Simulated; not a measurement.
# WO3: one candidate structure, part 2 of 3

Where does WO3 go from the start given, structure listed in a database for this formula (P-42_1m, No. 113)?

DFT PBE, scalar-relativistic, plane waves, PAW. Earlier steps stand in the parts before.

## (3) Rough relaxation on the coarse mesh

File input.yaml:

```yaml
crystal:
  lattice:
    - [7.718553, 0.0, 0.0]
    - [0.0, 7.718553, 0.0]
    - [0.0, 0.0, 3.88256]
  atoms:
    - { symbol: W, position: [0.739668, 0.239668, 0.030514] }
    - { symbol: W, position: [0.260332, 0.760332, 0.030514] }
    - { symbol: W, position: [0.239668, 0.260332, 0.969486] }
    - { symbol: W, position: [0.760332, 0.739668, 0.969486] }
    - { symbol: O, position: [0.747532, 0.247532, 0.506931] }
    - { symbol: O, position: [0.752468, 0.747532, 0.493069] }
    - { symbol: O, position: [0.252468, 0.752468, 0.506931] }
    - { symbol: O, position: [0.247532, 0.252468, 0.493069] }
    - { symbol: O, position: [0.503041, 0.750417, 0.000773] }
    - { symbol: O, position: [0.003041, 0.749583, 0.999227] }
    - { symbol: O, position: [0.750417, 0.496959, 0.999227] }
    - { symbol: O, position: [0.496959, 0.249583, 0.000773] }
    - { symbol: O, position: [0.249583, 0.503041, 0.999227] }
    - { symbol: O, position: [0.749583, 0.996959, 0.000773] }
    - { symbol: O, position: [0.250417, 0.003041, 0.000773] }
    - { symbol: O, position: [0.996959, 0.250417, 0.999227] }
basis:
  ecutwfc: 420
kpoints:
  mp_grid: { grid: [2, 2, 4] }
hamiltonian:
  xc: pbe
scf:
  occupations: { method: gaussian, width: 0.1 }
  lower_state_search: "off"
output:
  forces: true
  stress: true
  eigenvalues: true
relax:
  adjacent_minimum: "off"
  f_tol: 0.04
  max_steps: 70
  cell: { stress_tol: 0.4 }
```

Command:

```
$ dft run input.yaml --threads 1 --pin off --max-ram 2560MiB --backend cpu --events-out ev --progress --plain --runs-dir out
```

The log of the run:

```text
Warning: RAYON_NUM_THREADS=1 ignored (pool sized by the plan → 1); use --threads N
Engine: dft, x86_64-unknown-linux-gnu
Pseudopotentials: kind: paw
Pseudopotential: W, paw, valence charge 14, recommended cutoff 420 eV (normal), W.paw
Pseudopotential: O, paw, valence charge 6, recommended cutoff 420 eV (normal), O.paw
Functional definition: PBE
  parameter kappa = 0.804
  parameter beta = 0.06672455060314922
  exchange = pbe_x(kappa = kappa, mu = beta*pi^2/3)
  correlation = pbe_c(beta = beta)
Crystal: 16 atoms, lattice volume = 231.308 Å³
Basis set: ecut = 420 eV, 4553 PW (Γ), exchange–correlation on 108×108×54 points (8 copies of the dense FFT grid, shifted against one another)
Bands: 80, of which v1, the nominal top of the filled ones, is band 64 counted from 1 (63 counted from 0)
Symmetry: 8 space group operations
Space group: P-421m (ITA 113), of the structure as read, at distance tolerance 6.1e-5 Å
k-points: 9 of 16
Non-local potential: W, projectors of the file, l = 0: 3, l = 1: 2, l = 2: 2, l = 3: 1
Non-local potential: O, projectors of the file, l = 0: 2, l = 1: 2, l = 2: 1
PAW form: soft (Blöchl's): semilocal exchange-correlation on the pseudo side does not see the compensation charge
PAW one-centre angular grid: W, 590 points (default); XC on 64 Gauss nodes
PAW one-centre angular grid: O, 110 points (default); XC on 64 Gauss nodes
Initial density: superposition of atomic densities (neutral atoms: chi_scale 0, normalization atom), corrected by the library's trained network
Initial wavefunctions: pseudopotential atomic-orbital guess
Functional: x = pbe(κ = 0.804, μ = 0.2195149727645171), c = pbe(β = 0.06672455060314922)
SCF iter   1: F=—  HF=-48353.045619 eV  |F-HF|=—  |Δ(HF+E_count)|=         —  Δρ=2.79e-3  dr2=6.49e-3  ethr=1.77e-3  ⟨swp⟩=5.1  Hψ=2753  notcnv=0  defer=8
preconditioner: auto → Resta (q_TF=auto, 2.472 Å⁻¹)  ε∞=5.8  [insulator: Δε(μ)=0.800 eV  Ē_g=10.935 eV  σ=0.100 eV  W_gap=1.00  n_scr=70 (ndim 8)  ℏωp=23.9 eV  f_vac=0.208  D(μ)=0.00/eV (n_scr^D=0)  ε∞_Penn≈5.8]
SCF iter   2: F=—  HF=-48353.045854 eV  |F-HF|=—  |Δ(HF+E_count)|=   2.35e-4  Δρ=1.54e-3  dr2=1.90e-3  ethr=5.07e-6  ⟨swp⟩=2.0  Hψ=1386  notcnv=0  defer=9
SCF iter   3: F=—  HF=-48353.045878 eV  |F-HF|=—  |Δ(HF+E_count)|=   2.42e-5  Δρ=7.17e-4  dr2=5.59e-4  ethr=1.48e-6  ⟨swp⟩=2.0  Hψ=956  notcnv=0  defer=9
SCF iter   4: F=—  HF=-48353.045922 eV  |F-HF|=—  |Δ(HF+E_count)|=   4.38e-5  Δρ=1.10e-4  dr2=1.85e-5  ethr=4.37e-7  ⟨swp⟩=2.4  Hψ=1094  notcnv=0  defer=9
SCF iter   5: F=—  HF=-48353.045728 eV  |F-HF|=—  |Δ(HF+E_count)|=   1.93e-4  Δρ=7.19e-5  dr2=1.02e-5  ethr=1.45e-8  ⟨swp⟩=2.2  Hψ=1189  notcnv=0  defer=9
SCF iter   6: F=—  HF=-48353.045728 eV  |F-HF|=—  |Δ(HF+E_count)|=   2.66e-7  Δρ=3.77e-5  dr2=2.36e-6  ethr=7.98e-9  ⟨swp⟩=2.0  Hψ=1038  notcnv=0  defer=9
SCF iter   7: F=—  HF=-48353.045728 eV  |F-HF|=—  |Δ(HF+E_count)|=   3.31e-7  Δρ=1.05e-5  dr2=2.03e-7  ethr=1.84e-9  ⟨swp⟩=2.0  Hψ=1003  notcnv=0  defer=9
SCF iter   8: F=-48353.045728 eV  HF=-48353.045728 eV  |F-HF|=2.06e-9  |Δ(HF+E_count)|=   4.93e-8  Δρ=2.04e-6  dr2=1.65e-8  ethr=7.81e-11  ⟨swp⟩=10.7  Hψ=2912  notcnv=0
SCF 1 converged in 8 iterations: F = -48353.045728 eV  dr2 = 1.65e-8
relax step   1: F+E_penalty+E_count = -48353.04572776 eV  Δ(F+E_penalty+E_count) = +0.000e0 eV  max|allowed force component| = 8.682e-1 eV/Å  Δτ_max = 0.0000 Å  P = -6.049 GPa  Ω = 231.308 Å³  (8 SCF iters, dr2 threshold 1.00e-7 eV, accepted)
Crystal: 16 atoms, lattice volume = 224.725 Å³
Basis set: ecut = 420 eV, 4377 PW (Γ), exchange–correlation on 108×108×54 points (8 copies of the dense FFT grid, shifted against one another)
Initial density: handed on by an earlier stage of this run
Initial wavefunctions: those handed on with the density
iter 1 solved again at ethr=5.48e-5 eV; its pass at ethr=3.10e-3 eV (dr2=7.02e-2 eV) is discarded
SCF iter   1: F=—  HF=-48353.293009 eV  |F-HF|=—  |Δ(HF+E_count)|=         —  Δρ=6.47e-3  dr2=7.30e-2  ethr=5.48e-5  ⟨swp⟩=1.4  Hψ=3055  notcnv=0
preconditioner: auto → Resta (q_TF=auto, 2.484 Å⁻¹)  ε∞=5.7  [insulator: Δε(μ)=0.938 eV  Ē_g=11.245 eV  σ=0.100 eV  W_gap=1.00  n_scr=70 (ndim 8)  ℏωp=24.3 eV  f_vac=0.198  D(μ)=0.00/eV (n_scr^D=0)  ε∞_Penn≈5.7]
SCF iter   2: F=—  HF=-48353.274387 eV  |F-HF|=—  |Δ(HF+E_count)|=   1.86e-2  Δρ=2.48e-3  dr2=1.65e-2  ethr=5.48e-5  ⟨swp⟩=2.0  Hψ=1128  notcnv=0
SCF iter   3: F=—  HF=-48353.271155 eV  |F-HF|=—  |Δ(HF+E_count)|=   3.23e-3  Δρ=1.29e-3  dr2=4.26e-3  ethr=1.29e-5  ⟨swp⟩=2.0  Hψ=764  notcnv=0
SCF iter   4: F=—  HF=-48353.270203 eV  |F-HF|=—  |Δ(HF+E_count)|=   9.52e-4  Δρ=3.79e-4  dr2=4.10e-4  ethr=3.33e-6  ⟨swp⟩=2.0  Hψ=1136  notcnv=0
SCF iter   5: F=—  HF=-48353.269872 eV  |F-HF|=—  |Δ(HF+E_count)|=   3.30e-4  Δρ=2.60e-4  dr2=1.43e-4  ethr=3.20e-7  ⟨swp⟩=2.0  Hψ=1042  notcnv=0
SCF iter   6: F=—  HF=-48353.269859 eV  |F-HF|=—  |Δ(HF+E_count)|=   1.32e-5  Δρ=9.46e-5  dr2=2.02e-5  ethr=1.12e-7  ⟨swp⟩=2.0  Hψ=1096  notcnv=0
SCF iter   7: F=-48353.269866 eV  HF=-48353.269865 eV  |F-HF|=7.20e-7  |Δ(HF+E_count)|=   6.25e-6  Δρ=2.52e-5  dr2=1.52e-6  ethr=1.25e-9  ⟨swp⟩=6.1  Hψ=3004  notcnv=0
SCF 2 converged in 7 iterations: F = -48353.269866 eV  dr2 = 1.52e-6
relax step   2: F+E_penalty+E_count = -48353.26986620 eV  Δ(F+E_penalty+E_count) = -2.241e-1 eV  max|allowed force component| = 6.536e-1 eV/Å  Δτ_max = 0.0153 Å  P = +0.684 GPa  Ω = 224.725 Å³  energy of the carried Pulay correction = +2.584e-2 eV  (7 SCF iters, dr2 threshold 1.60e-6 eV, accepted)
Crystal: 16 atoms, lattice volume = 224.176 Å³
iter 1 solved again at ethr=6.34e-6 eV; its pass at ethr=3.10e-3 eV (dr2=8.11e-3 eV) is discarded
SCF iter   1: F=—  HF=-48353.364883 eV  |F-HF|=—  |Δ(HF+E_count)|=         —  Δρ=2.75e-3  dr2=9.59e-3  ethr=6.34e-6  ⟨swp⟩=2.8  Hψ=3075  notcnv=0
preconditioner: auto → Resta (q_TF=auto, 2.485 Å⁻¹)  ε∞=5.6  [insulator: Δε(μ)=1.004 eV  Ē_g=11.294 eV  σ=0.100 eV  W_gap=1.00  n_scr=70 (ndim 8)  ℏωp=24.3 eV  f_vac=0.203  D(μ)=0.00/eV (n_scr^D=0)  ε∞_Penn≈5.6]
SCF iter   2: F=—  HF=-48353.362717 eV  |F-HF|=—  |Δ(HF+E_count)|=   2.17e-3  Δρ=1.38e-3  dr2=2.01e-3  ethr=6.34e-6  ⟨swp⟩=2.7  Hψ=1283  notcnv=0
SCF iter   3: F=—  HF=-48353.362448 eV  |F-HF|=—  |Δ(HF+E_count)|=   2.70e-4  Δρ=6.26e-4  dr2=7.27e-4  ethr=1.57e-6  ⟨swp⟩=2.0  Hψ=1140  notcnv=0
SCF iter   4: F=—  HF=-48353.361533 eV  |F-HF|=—  |Δ(HF+E_count)|=   9.15e-4  Δρ=1.54e-4  dr2=3.40e-5  ethr=5.68e-7  ⟨swp⟩=2.0  Hψ=1011  notcnv=0
SCF iter   5: F=—  HF=-48353.361543 eV  |F-HF|=—  |Δ(HF+E_count)|=   1.01e-5  Δρ=5.10e-5  dr2=6.37e-6  ethr=2.66e-8  ⟨swp⟩=2.2  Hψ=1085  notcnv=0
SCF iter   6: F=-48353.361542 eV  HF=-48353.361543 eV  |F-HF|=4.86e-7  |Δ(HF+E_count)|=   3.00e-7  Δρ=2.56e-5  dr2=1.56e-6  ethr=1.25e-9  ⟨swp⟩=8.3  Hψ=3158  notcnv=0
SCF 3 converged in 6 iterations: F = -48353.361542 eV  dr2 = 1.56e-6
relax step   3: F+E_penalty+E_count = -48353.36154231 eV  Δ(F+E_penalty+E_count) = -9.168e-2 eV  max|allowed force component| = 5.210e-1 eV/Å  Δτ_max = 0.0232 Å  P = +1.816 GPa  Ω = 224.176 Å³  energy of the carried Pulay correction = +2.803e-2 eV  (6 SCF iters, dr2 threshold 1.60e-6 eV, accepted)
[... 13 lines left out ...]
relax step   4: F+E_penalty+E_count = -48353.39793703 eV  Δ(F+E_penalty+E_count) = -3.639e-2 eV  max|allowed force component| = 9.111e-1 eV/Å  Δτ_max = 0.1509 Å  P = +4.796 GPa  Ω = 226.198 Å³  energy of the carried Pulay correction = +1.999e-2 eV  (8 SCF iters, dr2 threshold 1.60e-6 eV, accepted)
[... 12 lines left out ...]
relax step   5: F+E_penalty+E_count = -48353.53706723 eV  Δ(F+E_penalty+E_count) = -1.391e-1 eV  max|allowed force component| = 1.451e-1 eV/Å  Δτ_max = 0.0788 Å  P = +0.610 GPa  Ω = 227.663 Å³  energy of the carried Pulay correction = +1.421e-2 eV  (7 SCF iters, dr2 threshold 1.60e-6 eV, accepted)
[... 10 lines left out ...]
relax step   6: F+E_penalty+E_count = -48353.54733507 eV  Δ(F+E_penalty+E_count) = -1.027e-2 eV  max|allowed force component| = 6.258e-2 eV/Å  Δτ_max = 0.0199 Å  P = +0.364 GPa  Ω = 228.442 Å³  energy of the carried Pulay correction = +1.116e-2 eV  (5 SCF iters, dr2 threshold 1.60e-6 eV, accepted)
[... 10 lines left out ...]
relax step   7: F+E_penalty+E_count = -48353.54623692 eV  Δ(F+E_penalty+E_count) = +1.098e-3 eV  max|allowed force component| = 2.671e-2 eV/Å  Δτ_max = 0.0118 Å  P = +0.129 GPa  Ω = 229.204 Å³  energy of the carried Pulay correction = +8.177e-3 eV  (6 SCF iters, dr2 threshold 7.68e-7 eV, accepted)
Initial wavefunctions: pseudopotential atomic-orbital guess (no wavefunctions were taken with the density)
iter 1 solved again at ethr=4.25e-8 eV; its pass at ethr=3.10e-3 eV (dr2=5.44e-5 eV) is discarded
SCF iter   1: F=—  HF=-48353.538006 eV  |F-HF|=—  |Δ(HF+E_count)|=         —  Δρ=1.02e-4  dr2=3.53e-6  ethr=4.25e-8  ⟨swp⟩=4.3  Hψ=5062  notcnv=0
preconditioner: auto → Resta (q_TF=auto, 2.476 Å⁻¹)  ε∞=5.5  [insulator: Δε(μ)=1.546 eV  Ē_g=11.330 eV  σ=0.100 eV  W_gap=1.00  n_scr=70 (ndim 8)  ℏωp=24.0 eV  f_vac=0.206  D(μ)=0.00/eV (n_scr^D=0)  ε∞_Penn≈5.5]
SCF iter   2: F=—  HF=-48353.538197 eV  |F-HF|=—  |Δ(HF+E_count)|=   1.91e-4  Δρ=5.03e-5  dr2=1.07e-6  ethr=2.76e-9  ⟨swp⟩=2.0  Hψ=1296  notcnv=0
SCF iter   3: F=—  HF=-48353.538202 eV  |F-HF|=—  |Δ(HF+E_count)|=   5.69e-6  Δρ=1.92e-5  dr2=2.30e-7  ethr=8.35e-10  ⟨swp⟩=2.6  Hψ=1087  notcnv=0
SCF iter   4: F=—  HF=-48353.538203 eV  |F-HF|=—  |Δ(HF+E_count)|=   7.25e-7  Δρ=3.19e-6  dr2=2.15e-8  ethr=1.80e-10  ⟨swp⟩=2.0  Hψ=1140  notcnv=0
SCF iter   5: F=-48353.538203 eV  HF=-48353.538203 eV  |F-HF|=5.82e-10  |Δ(HF+E_count)|=   6.72e-9  Δρ=1.20e-6  dr2=5.57e-9  ethr=8.00e-12  ⟨swp⟩=5.9  Hψ=2443  notcnv=0
SCF 8 converged in 5 iterations: F = -48353.538203 eV  dr2 = 5.57e-9
relax step   8: F+E_penalty+E_count = -48353.53820313 eV  Δ(F+E_penalty+E_count) = +8.034e-3 eV  max|allowed force component| = 2.641e-2 eV/Å  Δτ_max = 0.0000 Å  P = +0.072 GPa  Ω = 229.204 Å³  stress off target by 2.06e-1 GPa  SCF on the basis re-selected at this cell (its energy is not comparable with the rows above)  (5 SCF iters)
basis re-selected at this cell: Δ(F+E_penalty+E_count) = +8.034e-3 eV, ΔP = -0.057 GPa vs the last step (what re-selecting the basis moved, of the pressure what is left beyond the Pulay correction that the steps carried, after the strain that the cell walked since its last selection, with what the two solves' SCF thresholds leave and, on support functions, any second-order correction that the steps lacked; it is no measure of the basis error at this ecutwfc). This SCF's stress stands 2.06e-1 GPa from its target on what of the cell is left free (relax.cell.stress_tol is 4.00e-1 GPa) and its largest allowed force component is 2.64e-2 eV/Å (relax.f_tol is 4.00e-2 eV/Å): within both
SCF converged after 5 iterations
Free energy (F): -48353.538203 eV
Harris-Foulkes:  -48353.538203 eV  (|F-HF|=5.82e-10)
Internal energy: -48353.538203 eV  (E = F + TS)
E sigma→0 (E₀):  -48353.538203 eV
Fermi energy:    6.303559 eV
--- Per-component energies (eV) ---
  E_band       = -1451.766099
  E_kinetic    = 3874.002036
  E_local      = -11049.182180  (includes V_loc(G=0)·N_el)
  E_nonlocal   = 567.112200
  E_hartree    = 4071.460233
  E_xc         = -1938.752164
  E_vxc        = -2064.647529  (∫ρ·V_xc dr)
  E_paw        = -36142.345093  (= ΣΔE_a)
  E_vpaw       = -922.003160  (= ΣTr[D̂ρ^β])
  E_aug_tail   = 0.029491  (compensation charges beyond the density's cutoff)
  E_ewald      = -7735.862727
  E_smearing   = -0.000000  (= −TS)
  E_closure    = -0.000000  (closes the sum)
  Σ components = -48353.538203   (vs F -48353.538203, Δ=0.00e0)
--- Forces (eV/Å), atoms counted from 1 ---
  atom   1  W      0.02556704     0.02556704    -0.00307215
  atom   2  W     -0.02556704    -0.02556704    -0.00307215
  atom   3  W      0.02556704    -0.02556704     0.00307215
  atom   4  W     -0.02556704     0.02556704     0.00307215
  atom   5  O     -0.00304403    -0.00304403     0.02641495
  atom   6  O      0.00304403    -0.00304403    -0.02641495
  atom   7  O      0.00304403     0.00304403     0.02641495
  atom   8  O     -0.00304403     0.00304403    -0.02641495
  atom   9  O      0.02036731    -0.00131624    -0.00214272
  atom  10  O      0.02036731     0.00131624     0.00214272
  atom  11  O     -0.00131624    -0.02036731     0.00214272
  atom  12  O     -0.02036731     0.00131624    -0.00214272
  atom  13  O      0.00131624     0.02036731     0.00214272
  atom  14  O      0.00131624    -0.02036731    -0.00214272
  atom  15  O     -0.00131624     0.02036731    -0.00214272
  atom  16  O     -0.02036731    -0.00131624     0.00214272
  max |Σ_I F_I| component: 1.91e-17 eV/Å
--- Stress (GPa, compression-positive) ---
        0.206034       0.000000       0.000000
        0.000000       0.206034       0.000000
        0.000000       0.000000      -0.194820
  P = ⅓ Tr σ = 0.0724 GPa (0.724 kbar)
--- Band table (eV; the first three rows and the last of 9) ---
  k-point 0: bands = ["-69.0110", "-69.0109", "-69.0109", "-69.0107", "-33.3382", "-33.3292", "-33.3292", "-33.3264", "-33.2943", "-33.2929", "-33.2929", "-33.2771", "-33.2704", "-33.2489", "-33.2489", "-33.2365", "-12.6371", "-12.3181", "-12.3181", "-11.9846", "-11.7864", "-11.7611", "-11.7483", "-11.7483", "-10.9158", "-10.8422", "-10.8422", "-10.8318", "-1.1221", "-1.0209", "-1.0209", "-0.9279", "0.2584", "1.7166", "1.7491", "1.7491", "1.9646", "2.0808", "2.0808", "2.4544", "2.7755", "2.7755", "2.9688", "2.9991", "3.0733", "3.0733", "3.0789", "3.0870", "3.2790", "3.2790", "3.3454", "3.5128", "3.7843", "4.0023", "4.0023", "4.0305", "4.0894", "4.2318", "4.2558", "4.2558", "4.3456", "4.3661", "4.3661", "5.5226", "7.0741", "7.4878", "7.4878", "7.5125", "7.7220", "9.9288", "9.9288", "10.0449", "10.1958", "10.2003", "10.2003", "10.8289", "11.0419", "11.1672", "11.1672", "11.2573"]
  k-point 1: bands = ["-69.0109", "-69.0108", "-69.0108", "-69.0106", "-33.3368", "-33.3361", "-33.3331", "-33.3331", "-33.3164", "-33.3088", "-33.3088", "-33.2863", "-33.2758", "-33.2532", "-33.2532", "-33.2398", "-12.4622", "-12.1265", "-12.1265", "-11.7777", "-11.4686", "-11.4152", "-11.4152", "-11.4114", "-10.9012", "-10.8301", "-10.8301", "-10.8200", "-1.1076", "-1.0083", "-1.0083", "-0.9181", "0.3001", "0.4229", "0.5650", "0.5650", "0.8088", "0.9195", "1.2927", "1.2927", "1.4805", "2.0998", "2.0998", "2.6222", "2.6321", "2.6321", "2.7414", "3.1461", "3.1461", "3.2358", "3.2699", "3.3194", "3.7956", "3.8142", "4.0711", "4.0711", "4.3101", "4.3259", "4.3259", "4.7898", "4.8532", "4.8532", "4.8998", "5.5233", "7.0943", "8.3725", "8.4559", "8.4559", "8.7142", "9.9443", "9.9443", "10.2983", "10.3128", "10.4252", "10.4252", "11.0712", "11.1030", "12.0297", "12.0297", "12.5091"]
  k-point 2: bands = ["-69.0108", "-69.0107", "-69.0107", "-69.0105", "-33.3530", "-33.3479", "-33.3479", "-33.3405", "-33.3354", "-33.3167", "-33.3167", "-33.2947", "-33.2746", "-33.2546", "-33.2546", "-33.2409", "-12.3621", "-12.0495", "-12.0495", "-11.7689", "-10.9505", "-10.8907", "-10.8907", "-10.8477", "-10.8467", "-10.8080", "-10.8040", "-10.8040", "-1.0874", "-0.9962", "-0.9962", "-0.9745", "-0.7998", "-0.7820", "-0.7820", "-0.6978", "0.3261", "0.3558", "0.4382", "0.4462", "0.4462", "2.1071", "2.1071", "2.1768", "2.2823", "2.2823", "2.3226", "3.0322", "3.0322", "3.2609", "3.2676", "3.3049", "3.3989", "3.8443", "3.8443", "3.8623", "4.2192", "4.3362", "4.3362", "5.4174", "5.4468", "5.4512", "5.4512", "5.5283", "7.0964", "9.4775", "9.6025", "9.6025", "9.8676", "9.9614", "9.9614", "10.5662", "10.8316", "10.9529", "10.9529", "11.0836", "11.3371", "12.1728", "12.1728", "13.2615"]
  k-point 8: bands = ["-69.0107", "-69.0107", "-69.0107", "-69.0107", "-33.3459", "-33.3459", "-33.3457", "-33.3457", "-33.3062", "-33.3062", "-33.3050", "-33.3050", "-33.2689", "-33.2689", "-33.2677", "-33.2677", "-11.6853", "-11.6853", "-11.6545", "-11.6545", "-11.3503", "-11.3503", "-11.3168", "-11.3168", "-10.8737", "-10.8737", "-10.8730", "-10.8730", "-0.8474", "-0.8474", "-0.8474", "-0.8474", "0.4586", "0.4586", "0.5922", "0.5922", "0.6410", "0.6410", "0.8433", "0.8433", "1.1971", "1.1971", "1.2152", "1.2152", "1.2521", "1.2521", "1.4947", "1.4947", "1.8119", "1.8119", "1.9577", "1.9577", "4.5904", "4.5904", "4.7836", "4.7836", "4.8007", "4.8007", "4.8287", "4.8287", "5.0403", "5.0403", "5.0647", "5.0647", "9.3006", "9.3006", "9.4659", "9.4659", "9.9803", "9.9803", "10.0348", "10.0348", "10.3198", "10.3198", "10.4030", "10.4030", "14.1305", "14.1305", "14.1709", "14.1709"]
--- Relaxed structure (7 steps of the walk, 7 accepted, 1 SCFs on fresh bases) ---
  F+E_penalty+E_count = -48353.53820313 eV   max|allowed force component| = 2.641e-2 eV/Å   (the final SCF, on the basis selected at the relaxed cell)
  cell:  # Å, volume = 229.2040 Å³
    - [7.670659242490538, 1.0897467211442825e-33, 6.184739146305883e-19]
    - [2.4216593803206275e-34, 7.670659242490538, -1.029205236636267e-33]
    - [3.111026227309884e-19, -5.177072805685864e-34, 3.8954427000364764]
  atoms:
    - { symbol: W, position: [0.7290707661176258, 0.22907076611762586, 0.050780978758340284] }
    - { symbol: W, position: [0.2709292338823741, 0.7709292338823743, 0.050780978758340284] }
    - { symbol: W, position: [0.22907076611762586, 0.2709292338823741, 0.9492190212416596] }
    - { symbol: W, position: [0.7709292338823743, 0.7290707661176258, 0.9492190212416596] }
    - { symbol: O, position: [0.7466389286715358, 0.2466389286715358, 0.5066985007272976] }
    - { symbol: O, position: [0.7533610713284643, 0.7466389286715358, 0.49330149927270217] }
    - { symbol: O, position: [0.25336107132846425, 0.7533610713284643, 0.5066985007272976] }
    - { symbol: O, position: [0.2466389286715358, 0.25336107132846425, 0.49330149927270217] }
    - { symbol: O, position: [0.5042049591530157, 0.7511641710028695, 0.004780195601353629] }
    - { symbol: O, position: [0.004204959153015645, 0.7488358289971305, 0.9952198043986462] }
    - { symbol: O, position: [0.7511641710028695, 0.4957950408469843, 0.9952198043986462] }
    - { symbol: O, position: [0.4957950408469843, 0.2488358289971305, 0.0047801956013536285] }
    - { symbol: O, position: [0.2488358289971305, 0.5042049591530157, 0.9952198043986462] }
    - { symbol: O, position: [0.7488358289971305, 0.9957950408469846, 0.004780195601353629] }
    - { symbol: O, position: [0.25116417100286953, 0.004204959153015645, 0.004780195601353629] }
    - { symbol: O, position: [0.9957950408469846, 0.25116417100286953, 0.9952198043986462] }
```

Wall time 50 s (1 thread of Intel Xeon 6975P-C (Granite Rapids), shared host); peak memory 0.51 GiB.

The steps of the relaxation:

| step | energy from step 1 (eV/cell) | largest force component (eV/Å) | pressure (GPa) | volume (Å³) |
| --- | --- | --- | --- | --- |
| 1 | 0.0000 | 0.8682 | -6.05 | 231.31 |
| 2 | -0.2241 | 0.6536 | 0.68 | 224.72 |
| 3 | -0.3158 | 0.5210 | 1.82 | 224.18 |
| 4 | -0.3522 | 0.9111 | 4.80 | 226.20 |
| 5 | -0.4913 | 0.1451 | 0.61 | 227.66 |
| 6 | -0.5016 | 0.0626 | 0.36 | 228.44 |
| 7 | -0.5005 | 0.0267 | 0.13 | 229.20 |
| 8 | -0.4925 | 0.0264 | 0.07 | 229.20 |

Step 1 is the start. Step 8 repeats the geometry before it on a plane-wave basis chosen anew for that cell, so its energy need not be comparable with the rows above.

|  | before | after | change |
| --- | --- | --- | --- |
| a (Å) | 7.719 | 7.671 | -0.6 % |
| b (Å) | 7.719 | 7.671 | -0.6 % |
| c (Å) | 3.883 | 3.895 | +0.3 % |
| volume (Å³/atom) | 14.46 | 14.33 | -0.9 % |
| shortest distance (Å) | 1.852 | 1.786 | -3.5 % |
| space group (0.01 Å) | P-42_1m | P-42_1m | same |

The run keeps the 8 symmetry operations of the start, so it could not have lowered the symmetry.

(Part 2 of 3 ends here.)
